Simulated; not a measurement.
ZrS$_{2}$: input, output and frames of a trajectory

Computed with DFT PBEsol, scalar-relativistic, plane waves, PAW. Cutoff 420 eV, shifted (0.5, 0.5, 0.5 steps) 2×2×2 k-points, Fermi–Dirac smearing of 0.16 eV. The mesh is coarse. No spin polarisation.

18 atoms, starting at 1.06 times the perfect crystal's volume (space group P-3m1, the cell as given, not relaxed at this level); Nosé–Hoover thermostat at 1800 K, fixed cell; 30 steps of 3 fs. The run is short and not equilibrated.

The calculation finished and met its thresholds.

The run took 2.4 min on 4 threads of Arm Neoverse V1, with other jobs on the host, peak memory 1.1 GiB.

Command:
```bash
dft run input.yaml --threads 4 --pin off --max-ram 5120MiB --backend cpu --events-out ev --progress --plain --runs-dir out
```

Input:
```yaml
crystal:
  lattice:
    - [-3.7011935671, 0.0, 5.9647350112]
    - [3.7011935671, 6.4106553069, 0.0]
    - [-5.5517903507, 3.2053276535, -5.9647350112]
  atoms:
    - { symbol: Zr, position: [0.6666666667, 0.1666666667, 0.6666666667] }
    - { symbol: Zr, position: [0.0, 0.0, 0.0] }
    - { symbol: Zr, position: [0.3333333333, 0.3333333333, 0.3333333333] }
    - { symbol: Zr, position: [0.6666666667, 0.6666666667, 0.6666666667] }
    - { symbol: Zr, position: [0.0, 0.5, 0.0] }
    - { symbol: Zr, position: [0.3333333333, 0.8333333333, 0.3333333333] }
    - { symbol: S, position: [0.9439111111, 0.4859777778, 0.6947111111] }
    - { symbol: S, position: [0.2772444444, 0.3193111111, 0.0280444444] }
    - { symbol: S, position: [0.6105777778, 0.6526444444, 0.3613777778] }
    - { symbol: S, position: [0.9439111111, 0.9859777778, 0.6947111111] }
    - { symbol: S, position: [0.2772444444, 0.8193111111, 0.0280444444] }
    - { symbol: S, position: [0.6105777778, 0.1526444444, 0.3613777778] }
    - { symbol: S, position: [0.0560888889, 0.5140222222, 0.3052888889] }
    - { symbol: S, position: [0.3894222222, 0.3473555556, 0.6386222222] }
    - { symbol: S, position: [0.7227555556, 0.6806888889, 0.9719555556] }
    - { symbol: S, position: [0.0560888889, 0.0140222222, 0.3052888889] }
    - { symbol: S, position: [0.3894222222, 0.8473555556, 0.6386222222] }
    - { symbol: S, position: [0.7227555556, 0.1806888889, 0.9719555556] }
basis:
  ecutwfc: 420
kpoints:
  mp_grid: { grid: [2, 2, 2], shift: [0.5, 0.5, 0.5] }
hamiltonian:
  xc: pbesol
scf:
  occupations: { method: fermi_dirac, width: 0.1551 }
  lower_state_search: "off"
  convergence: { dr2_threshold: 1.0e-07 }
output:
  forces: true
  stress: true
md:
  timestep: 3.0
  n_steps: 30
  ensemble: nvt_nose_hoover
  temperature: 1800.0
  initial_velocities: maxwell_boltzmann
  seed: 42452
```

Output (its end):
```
...
Harris-Foulkes:  -35416.586904 eV  (|F-HF|=7.57e-9)
Internal energy: -35416.529189 eV  (E = F + TS)
E sigma→0 (E₀):  -35416.558047 eV
Entropy (-TS):   -0.057714 eV (-3.206 meV/atom)
Fermi energy:    7.055777 eV
--- Per-component energies (eV) ---
  E_band       = -1053.152962
  E_kinetic    = 3258.563189
  E_local      = -7818.021815  (includes V_loc(G=0)·N_el)
  E_nonlocal   = 822.261812
  E_hartree    = 2706.077176
  E_xc         = -2112.192112
  E_vxc        = -2184.644261  (∫ρ·V_xc dr)
  E_paw        = -24406.097640  (= ΣΔE_a)
  E_vpaw       = -543.463072  (= ΣTr[D̂ρ^β])
  E_aug_tail   = 0.000153  (compensation charges beyond the density's cutoff)
  E_ewald      = -7868.857667
  E_core_change = 1.737714  (= ΣΔE_core)
  E_smearing   = -0.057714  (= −TS)
  E_closure    = -0.000000  (closes the sum)
  Σ components = -35416.586904   (vs F -35416.586904, Δ=0.00e0)
--- Forces (eV/Å), atoms counted from 1 ---
  atom   1  Zr    -1.39180913     0.66289811    -0.03702953
  atom   2  Zr     2.19990889     0.06194378     0.45886334
  atom   3  Zr    -0.08834409     0.07283822    -0.36971960
  atom   4  Zr    -0.44850840    -0.26250586     1.68657809
  atom   5  Zr    -1.06632755    -1.76624394     0.17436959
  atom   6  Zr    -0.99377327    -0.14550151    -0.35681966
  atom   7  S     -0.44713664    -0.50167482    -1.84544420
  atom   8  S      0.93373467    -0.12675479    -0.27672756
  atom   9  S      0.19362057    -0.30441255    -0.23829006
  atom  10  S      0.44652277    -0.16320995    -1.13006060
  atom  11  S     -0.42681256    -0.18549659     0.05848739
  atom  12  S     -0.31572240    -0.24108556    -0.64218025
  atom  13  S      1.33765222     0.89681822     0.23056859
  atom  14  S      0.29663587     0.62255881     0.83787445
  atom  15  S      0.21834089     0.07569969    -0.53398958
  atom  16  S     -0.30132449     0.29025049    -0.11259362
  atom  17  S     -0.01058835     0.54671750     0.55604649
  atom  18  S     -0.13609509     0.46716954     1.54009447
  max |Σ_I F_I| component: 2.77e-5 eV/Å
--- Stress (GPa, compression-positive) ---
       -3.639966       0.154678      -0.849471
        0.154678      -5.337869      -2.337469
       -0.849471      -2.337469      -4.002618
  P = ⅓ Tr σ = -4.3268 GPa (-43.268 kbar)
--- MD trajectory: 30 steps, t = 0.0 → 90.0 fs ---
  final state: T = 1172.5 K   F+E_penalty+E_count = -35416.58690376 eV   E_kin = 2.576559 eV
  conserved energy: peak-to-peak 1.386e-2 eV (7.699e-4 eV/atom) over 90.0 fs
```

Frames along the run (Å, eV/Å; dE is the potential energy from the first frame):

```xyz
18
Lattice="-3.701 0.000 5.965 3.701 6.411 0.000 -5.552 3.205 -5.965" Properties=species:S:1:pos:R:3:forces:R:3 pbc="T T T" time_fs=0.00 dE_eV=0.0000 T_K=1800
Zr   -5.552    3.205    0.000    0.000    0.000    0.000
Zr    0.000    0.000    0.000    0.000    0.000    0.000
Zr   -1.851    3.205    0.000    0.000    0.000    0.000
Zr   -3.701    6.411    0.000    0.000    0.000    0.000
Zr    1.851    3.205    0.000    0.000    0.000    0.000
Zr    0.000    6.411    0.000    0.000    0.000    0.000
S    -5.552    5.342    1.486    0.012   -0.011   -0.688
S     0.000    2.137    1.486    0.012   -0.011   -0.688
S    -1.851    5.342    1.486    0.012   -0.011   -0.688
S    -3.701    8.548    1.486    0.012   -0.011   -0.688
S     1.851    5.342    1.486    0.012   -0.011   -0.688
S    -3.701    2.137    1.486    0.012   -0.011   -0.688
S     0.000    4.274   -1.486   -0.012    0.011    0.688
S    -3.701    4.274   -1.486   -0.012    0.011    0.688
S    -5.552    7.479   -1.486   -0.012    0.011    0.688
S    -1.851    1.068   -1.486   -0.012    0.011    0.688
S    -1.851    7.479   -1.486   -0.012    0.011    0.688
S    -7.402    4.274   -1.486   -0.012    0.011    0.688
18
Lattice="-3.701 0.000 5.965 3.701 6.411 0.000 -5.552 3.205 -5.965" Properties=species:S:1:pos:R:3:forces:R:3 pbc="T T T" time_fs=9.00 dE_eV=0.3678 T_K=1633
Zr   -5.518    3.224    0.020    0.112   -0.646   -0.047
Zr    0.000    0.026   -0.019   -0.484   -0.285    0.175
Zr   -1.894    3.208    0.016    0.339    0.198    0.308
Zr   -3.725    6.397   -0.025    0.560    0.223   -0.576
Zr    1.901    3.178   -0.007   -0.374    1.255    0.470
Zr    0.044    6.407   -0.009   -0.269   -0.177    0.421
S    -5.482    5.361    1.379   -0.289   -0.066    0.509
S    -0.047    2.098    1.477    0.057    0.052   -0.617
S    -1.907    5.332    1.489    0.117   -0.105   -0.777
S    -3.731    8.508    1.347   -0.034    0.347    0.188
S     1.801    5.304    1.575    0.360    0.224   -1.235
S    -3.792    2.045    1.550    0.378    0.603   -0.838
S     0.066    4.313   -1.411   -0.473   -0.347    0.258
S    -3.671    4.272   -1.504   -0.153   -0.193    0.552
S    -5.570    7.445   -1.598   -0.070    0.214    1.282
S    -1.908    1.120   -1.508    0.233   -0.216    0.753
S    -1.838    7.528   -1.401    0.055   -0.153   -0.025
S    -7.403    4.363   -1.325   -0.068   -0.927   -0.799
18
Lattice="-3.701 0.000 5.965 3.701 6.411 0.000 -5.552 3.205 -5.965" Properties=species:S:1:pos:R:3:forces:R:3 pbc="T T T" time_fs=15.00 dE_eV=1.1034 T_K=1301
Zr   -5.495    3.233    0.033    0.117   -1.014   -0.057
Zr   -0.003    0.042   -0.031   -0.761   -0.409    0.241
Zr   -1.921    3.210    0.028    0.594    0.297    0.466
Zr   -3.738    6.388   -0.044    1.010    0.348   -1.088
Zr    1.932    3.164   -0.010   -0.570    2.465    0.973
Zr    0.072    6.404   -0.014   -0.427   -0.169    0.684
S    -5.439    5.373    1.313   -0.567   -0.140    1.397
S    -0.078    2.073    1.462    0.058    0.126   -0.455
S    -1.943    5.324    1.480    0.184   -0.142   -0.712
S    -3.751    8.486    1.256   -0.040    0.633    0.783
S     1.772    5.281    1.618    0.488    0.336   -1.404
S    -3.849    1.991    1.580    0.527    0.928   -0.802
S     0.104    4.336   -1.357   -0.729   -0.620   -0.132
S    -3.653    4.268   -1.508   -0.250   -0.296    0.380
S    -5.583    7.425   -1.656   -0.084    0.259    1.516
S    -1.943    1.152   -1.512    0.385   -0.339    0.687
S    -1.829    7.559   -1.343    0.129   -0.321   -0.526
S    -7.405    4.412   -1.226   -0.064   -1.940   -1.949
18
Lattice="-3.701 0.000 5.965 3.701 6.411 0.000 -5.552 3.205 -5.965" Properties=species:S:1:pos:R:3:forces:R:3 pbc="T T T" time_fs=24.00 dE_eV=2.3227 T_K=755
Zr   -5.460    3.240    0.053   -0.064   -1.276   -0.016
Zr   -0.012    0.064   -0.048   -1.044   -0.539    0.201
Zr   -1.958    3.216    0.049    0.955    0.329    0.614
Zr   -3.750    6.379   -0.080    1.559    0.505   -1.752
Zr    1.976    3.163   -0.007   -0.736    3.716    1.435
Zr    0.111    6.399   -0.015   -0.660   -0.007    0.997
S    -5.387    5.388    1.245   -0.955   -0.247    2.432
S    -0.123    2.038    1.431    0.065    0.299   -0.091
S    -1.993    5.309    1.453    0.301   -0.093   -0.461
S    -3.782    8.467    1.136    0.006    0.932    1.531
S     1.738    5.253    1.655    0.601    0.410   -1.429
S    -3.922    1.929    1.611    0.701    1.223   -0.620
S     0.146    4.356   -1.279   -1.023   -1.005   -0.728
S    -3.631    4.256   -1.508   -0.383   -0.378    0.067
S    -5.605    7.400   -1.712   -0.100    0.246    1.644
S    -1.988    1.192   -1.505    0.555   -0.493    0.476
S    -1.812    7.598   -1.269    0.224   -0.658   -1.203
S    -7.408    4.443   -1.120   -0.001   -2.965   -3.098
18
Lattice="-3.701 0.000 5.965 3.701 6.411 0.000 -5.552 3.205 -5.965" Properties=species:S:1:pos:R:3:forces:R:3 pbc="T T T" time_fs=33.00 dE_eV=2.7357 T_K=576
Zr   -5.425    3.236    0.072   -0.485   -1.074    0.060
Zr   -0.030    0.081   -0.063   -1.052   -0.556    0.012
Zr   -1.986    3.225    0.075    1.245    0.193    0.614
Zr   -3.750    6.373   -0.132    1.549    0.591   -1.774
Zr    2.013    3.193    0.008   -0.855    2.775    0.888
Zr    0.145    6.393   -0.008   -0.909    0.136    1.061
S    -5.357    5.397    1.233   -0.965   -0.186    2.564
S    -0.166    2.010    1.398    0.121    0.504    0.324
S    -2.037    5.292    1.415    0.419    0.124   -0.078
S    -3.812    8.470    1.052    0.139    0.766    1.950
S     1.719    5.235    1.657    0.676    0.369   -1.224
S    -3.979    1.897    1.627    0.880    1.231   -0.365
S     0.163    4.352   -1.218   -1.207   -1.150   -1.123
S    -3.619    4.236   -1.505   -0.488   -0.362   -0.207
S    -5.629    7.381   -1.728   -0.120    0.196    1.541
S    -2.019    1.221   -1.486    0.613   -0.619    0.208
S    -1.790    7.621   -1.223    0.218   -1.005   -1.642
S    -7.411    4.406   -1.087    0.220   -1.931   -2.809
18
Lattice="-3.701 0.000 5.965 3.701 6.411 0.000 -5.552 3.205 -5.965" Properties=species:S:1:pos:R:3:forces:R:3 pbc="T T T" time_fs=42.00 dE_eV=2.4278 T_K=731
Zr   -5.395    3.224    0.093   -1.081   -0.516    0.051
Zr   -0.057    0.093   -0.078   -0.649   -0.395   -0.231
Zr   -2.004    3.236    0.107    1.421   -0.078    0.414
Zr   -3.736    6.372   -0.199    1.022    0.608   -1.049
Zr    2.044    3.245    0.030   -0.934    0.734    0.099
Zr    0.171    6.388    0.007   -1.217    0.070    0.769
S    -5.350    5.402    1.283   -0.613   -0.009    1.710
S    -0.207    1.994    1.372    0.248    0.611    0.670
S    -2.070    5.278    1.375    0.486    0.506    0.349
S    -3.840    8.490    1.015    0.335    0.166    1.968
S     1.717    5.226    1.629    0.740    0.331   -0.785
S    -4.014    1.893    1.634    1.078    0.954   -0.112
S     0.151    4.320   -1.184   -1.247   -0.903   -1.151
S    -3.618    4.206   -1.508   -0.541   -0.264   -0.320
S    -5.656    7.367   -1.707   -0.087    0.199    1.194
S    -2.036    1.235   -1.462    0.554   -0.707   -0.037
S    -1.763    7.620   -1.216    0.089   -1.153   -1.694
S    -7.409    4.322   -1.120    0.398   -0.155   -1.845
18
Lattice="-3.701 0.000 5.965 3.701 6.411 0.000 -5.552 3.205 -5.965" Properties=species:S:1:pos:R:3:forces:R:3 pbc="T T T" time_fs=48.00 dE_eV=2.1548 T_K=873
Zr   -5.379    3.212    0.106   -1.523   -0.094   -0.058
Zr   -0.079    0.099   -0.089   -0.116   -0.198   -0.361
Zr   -2.010    3.242    0.131    1.438   -0.274    0.176
Zr   -3.722    6.375   -0.249    0.655    0.594   -0.390
Zr    2.060    3.286    0.046   -0.967   -0.481   -0.174
Zr    0.183    6.385    0.022   -1.472   -0.059    0.424
S    -5.354    5.404    1.341   -0.401    0.045    0.865
S    -0.231    1.991    1.363    0.371    0.562    0.813
S    -2.086    5.275    1.352    0.481    0.796    0.592
S    -3.854    8.507    1.016    0.450   -0.248    1.768
S     1.725    5.225    1.599    0.768    0.385   -0.366
S    -4.024    1.905    1.636    1.202    0.657    0.025
S     0.126    4.286   -1.176   -1.135   -0.579   -0.965
S    -3.625    4.182   -1.513   -0.530   -0.167   -0.268
S    -5.675    7.360   -1.677    0.007    0.271    0.803
S    -2.040    1.235   -1.446    0.463   -0.724   -0.160
S    -1.743    7.604   -1.234   -0.027   -1.052   -1.493
S    -7.402    4.260   -1.170    0.339    0.566   -1.230
18
Lattice="-3.701 0.000 5.965 3.701 6.411 0.000 -5.552 3.205 -5.965" Properties=species:S:1:pos:R:3:forces:R:3 pbc="T T T" time_fs=57.00 dE_eV=1.9367 T_K=1013
Zr   -5.366    3.194    0.127   -2.125    0.407   -0.322
Zr   -0.111    0.108   -0.108    0.926    0.129   -0.406
Zr   -2.008    3.251    0.168    1.275   -0.447   -0.227
Zr   -3.695    6.383   -0.329    0.319    0.494    0.509
Zr    2.077    3.343    0.069   -1.141   -1.981   -0.212
Zr    0.191    6.380    0.047   -1.891   -0.236   -0.128
S    -5.369    5.410    1.445   -0.288   -0.019   -0.366
S    -0.260    1.998    1.367    0.591    0.298    0.864
S    -2.101    5.288    1.329    0.415    1.101    0.765
S    -3.866    8.527    1.054    0.532   -0.604    1.220
S     1.754    5.231    1.547    0.746    0.618    0.352
S    -4.014    1.934    1.641    1.313    0.183    0.123
S     0.065    4.223   -1.183   -0.700   -0.040   -0.513
S    -3.646    4.143   -1.527   -0.430    0.009   -0.019
S    -5.704    7.355   -1.615    0.289    0.490    0.000
S    -2.037    1.220   -1.425    0.275   -0.655   -0.269
S    -1.714    7.559   -1.292   -0.158   -0.652   -0.952
S    -7.386    4.179   -1.269    0.051    0.905   -0.420
18
Lattice="-3.701 0.000 5.965 3.701 6.411 0.000 -5.552 3.205 -5.965" Properties=species:S:1:pos:R:3:forces:R:3 pbc="T T T" time_fs=66.00 dE_eV=1.9893 T_K=1042
Zr   -5.371    3.180    0.145   -2.437    0.649   -0.482
Zr   -0.137    0.118   -0.132    1.893    0.344   -0.235
Zr   -1.996    3.255    0.204    0.912   -0.354   -0.491
Zr   -3.665    6.395   -0.405    0.175    0.283    1.141
Zr    2.085    3.384    0.092   -1.472   -3.081    0.009
Zr    0.182    6.373    0.071   -2.194   -0.316   -0.498
S    -5.391    5.414    1.543   -0.346   -0.167   -1.275
S    -0.275    2.012    1.391    0.803   -0.053    0.738
S    -2.106    5.327    1.324    0.347    1.035    0.632
S    -3.866    8.534    1.122    0.524   -0.620    0.511
S     1.801    5.252    1.503    0.604    0.892    0.908
S    -3.971    1.969    1.649    1.210   -0.134    0.009
S    -0.013    4.158   -1.203   -0.039    0.421   -0.078
S    -3.678    4.103   -1.541   -0.261    0.204    0.332
S    -5.726    7.362   -1.552    0.644    0.721   -0.834
S    -2.027    1.189   -1.410    0.048   -0.460   -0.305
S    -1.687    7.496   -1.374   -0.185   -0.163   -0.360
S    -7.368    4.117   -1.380   -0.225    0.798    0.278
18
Lattice="-3.701 0.000 5.965 3.701 6.411 0.000 -5.552 3.205 -5.965" Properties=species:S:1:pos:R:3:forces:R:3 pbc="T T T" time_fs=75.00 dE_eV=2.0901 T_K=1055
Zr   -5.398    3.170    0.160   -2.304    0.690   -0.389
Zr   -0.147    0.131   -0.158    2.463    0.362    0.064
Zr   -1.975    3.257    0.237    0.461   -0.102   -0.525
Zr   -3.633    6.411   -0.475    0.030    0.036    1.517
Zr    2.080    3.400    0.114   -1.630   -3.357    0.237
Zr    0.154    6.364    0.092   -2.147   -0.321   -0.575
S    -5.422    5.415    1.613   -0.445   -0.320   -1.795
S    -0.271    2.026    1.434    0.945   -0.278    0.462
S    -2.102    5.392    1.334    0.317    0.607    0.285
S    -3.853    8.525    1.204    0.498   -0.456   -0.214
S     1.864    5.296    1.479    0.321    0.852    0.955
S    -3.898    2.002    1.657    0.804   -0.227   -0.297
S    -0.095    4.101   -1.226    0.627    0.734    0.168
S    -3.717    4.067   -1.548   -0.067    0.389    0.646
S    -5.734    7.387   -1.507    0.761    0.732   -1.216
S    -2.016    1.146   -1.402   -0.179   -0.173   -0.289
S    -1.665    7.428   -1.467   -0.125    0.228    0.100
S    -7.355    4.072   -1.488   -0.331    0.602    0.866
18
Lattice="-3.701 0.000 5.965 3.701 6.411 0.000 -5.552 3.205 -5.965" Properties=species:S:1:pos:R:3:forces:R:3 pbc="T T T" time_fs=81.00 dE_eV=2.0937 T_K=1096
Zr   -5.427    3.167    0.168   -2.005    0.675   -0.236
Zr   -0.143    0.141   -0.175    2.548    0.276    0.260
Zr   -1.958    3.258    0.257    0.188    0.028   -0.461
Zr   -3.611    6.421   -0.515   -0.127   -0.107    1.650
Zr    2.070    3.395    0.131   -1.493   -2.949    0.283
Zr    0.124    6.355    0.104   -1.844   -0.285   -0.500
S    -5.450    5.411    1.636   -0.488   -0.406   -1.937
S    -0.255    2.032    1.471    0.978   -0.293    0.199
S    -2.095    5.445    1.346    0.298    0.233    0.034
S    -3.837    8.513    1.259    0.488   -0.324   -0.647
S     1.912    5.338    1.475    0.052    0.542    0.676
S    -3.837    2.022    1.659    0.394   -0.224   -0.506
S    -0.144    4.072   -1.240    0.987    0.850    0.224
S    -3.745    4.047   -1.544    0.070    0.497    0.780
S    -5.729    7.414   -1.492    0.608    0.546   -1.082
S    -2.010    1.113   -1.400   -0.287    0.029   -0.247
S    -1.651    7.384   -1.530   -0.067    0.404    0.319
S    -7.350    4.051   -1.551   -0.301    0.509    1.191
18
Lattice="-3.701 0.000 5.965 3.701 6.411 0.000 -5.552 3.205 -5.965" Properties=species:S:1:pos:R:3:forces:R:3 pbc="T T T" time_fs=90.00 dE_eV=2.0758 T_K=1172
Zr   -5.485    3.166    0.179   -1.392    0.663   -0.037
Zr   -0.117    0.159   -0.200    2.200    0.062    0.459
Zr   -1.931    3.259    0.284   -0.088    0.073   -0.370
Zr   -3.577    6.437   -0.565   -0.449   -0.263    1.687
Zr    2.042    3.367    0.158   -1.066   -1.766    0.174
Zr    0.066    6.341    0.118   -0.994   -0.146   -0.357
S    -5.502    5.397    1.633   -0.447   -0.502   -1.845
S    -0.211    2.035    1.529    0.934   -0.127   -0.277
S    -2.079    5.531    1.363    0.194   -0.304   -0.238
S    -3.803    8.487    1.328    0.447   -0.163   -1.130
S     1.986    5.411    1.482   -0.427   -0.185    0.058
S    -3.736    2.047    1.650   -0.316   -0.241   -0.642
S    -0.197    4.045   -1.256    1.338    0.897    0.231
S    -3.786    4.027   -1.522    0.297    0.623    0.838
S    -5.709    7.466   -1.491    0.218    0.076   -0.534
S    -2.007    1.065   -1.403   -0.301    0.290   -0.113
S    -1.631    7.325   -1.621   -0.011    0.547    0.556
S    -7.349    4.028   -1.623   -0.136    0.467    1.540
```